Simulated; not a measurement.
Crystal: ZnAg.

```
CELL_PARAMETERS angstrom
3.15600 0.00000 0.00000
0.00000 3.15600 0.00000
0.00000 0.00000 3.15600
ATOMIC_POSITIONS crystal
Ag 0.00000 0.00000 0.00000
Zn 0.50000 0.50000 0.50000
```

Program: an electronic-structure code. Alike in all runs: task band structure; potentials or basis built-in PAW; no spin polarisation; cell as given; smearing fermi-dirac 0.05 eV.

Problem. Order these runs on this cell by their pressure, lowest first.
A. level LDA; k mesh 5 × 5 × 5; cutoff (eV) 420; mesh quality coarse
B. level PBEsol; k mesh 8 × 8 × 8; cutoff (eV) 420; mesh quality not flagged
C. level r2SCAN; k mesh 5 × 5 × 5; cutoff (eV) 500; mesh quality coarse

Solution. A (-7.6 GPa), B (-3.6 GPa), C (-0.8 GPa).

Caveats: some runs use coarse meshes; the PAW data sets come from PBE, with cores solved anew for the run's functional, which leaves a small shift of forces and pressure.

Not every run made on this cell is shown here.

Timing: 3 timed runs behind this (inputs of 2 atoms) took 1.6 to 2.3 s of wall time each, on 2 threads of Arm Neoverse V1 or Arm Neoverse V2. The hosts were shared, and the program was a development build.
